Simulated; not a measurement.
**HfN as a strained film**

Computed with DFT r2SCAN, scalar-relativistic, plane waves, PAW. Run with 500 eV cutoff, 18×18×10 k-mesh, Gaussian smearing of 0.10 eV, no spin polarisation.

Starting point, cell and atoms relaxed:

```yaml
crystal:
  lattice:
    - [3.14430, 0.00000, 0.00000]
    - [-1.57215, 2.72304, 0.00000]
    - [0.00000, 0.00000, 5.42524]
  atoms:
    - { symbol: Hf, position: [0.66667, 0.33333, 0.75000] }
    - { symbol: Hf, position: [0.33333, 0.66667, 0.25000] }
    - { symbol: N, position: [0.00000, 0.00000, 0.00000] }
    - { symbol: N, position: [0.00000, 0.00000, 0.50000] }
```

The a-b plane is strained alike in both directions, as on a substrate, while c and the atoms relax within the symmetry that the strain leaves. Stress is positive in compression; energies are free energies at the smearing used, per atom. In a metal the modulus and the response of c depend on the k mesh and the smearing, and in simple metals such as Al they can be off by tens of per cent.

Spin–orbit coupling is left out, which can shift energies with elements as heavy as these.

```csv
strain (%),c (Å),σ in plane (GPa),ΔE (meV/atom)
-6.0,5.6100,44.71,182.32
-4.0,5.5366,28.75,78.81
-2.0,5.4777,13.54,18.87
+0.0,5.4252,-0.10,0.00
+2.0,5.3832,-12.39,18.54
+4.0,5.3508,-23.35,71.70
```

Q: Get the biaxial modulus twice, from the stresses and from the energies of the innermost pair.

A: From stress: M = −Δσ/Δε = (13.54 − (-12.39)) / 0.040 = 648 GPa. Two in-plane directions each store σε/2, so the energy density is Mε²: M = (mean ΔE)/(V ε²) = 18.71 meV / (11.613 Å³ × 0.020²) × 0.16022 GPa Å³/meV = 645 GPa. The two agree.

Q: How well does Mε², with M from the stresses, predict the outermost points?

A: 169.1 meV predicted against 182.3 computed at -6.0 %; 75.2 meV predicted against 71.7 computed at +4.0 %. Compression costs more than stretching, the usual sign of bonds that stiffen as they shorten.

Q: How does c respond, and up to what thickness can a film with 1 % or 2 % misfit stay coherent on a thick substrate?

A: c answers with ε_c = −0.43 ε. In an isotropic solid that ratio is 2ν/(1 − ν), so ν = r/(2 + r) = 0.18. A film of thickness h stores Mε²h per area, 64.8 mJ/m² per nm at 1 %. The Matthews–Blakeslee balance for pure edge misfit dislocations, h = b/(8πf(1 + ν)) × (ln(h/b) + 1), with b taken as the in-plane vector a = 3.14 Å, solved by iteration, gives 3.7 nm at f = 1 % and 1.3 nm at 2 %. This is an isotropic estimate in which the moduli cancel; the real Burgers vector, glide system, anisotropy and slow kinetics can shift it by a factor of a few, mostly upward.

This form isn't the usual stable structure of the compound.

Cost: 6 runs of about 30 core-minutes in all, on Intel Xeon Processor @ 2.50GHz (Skylake/Cascade Lake) (shared hosts).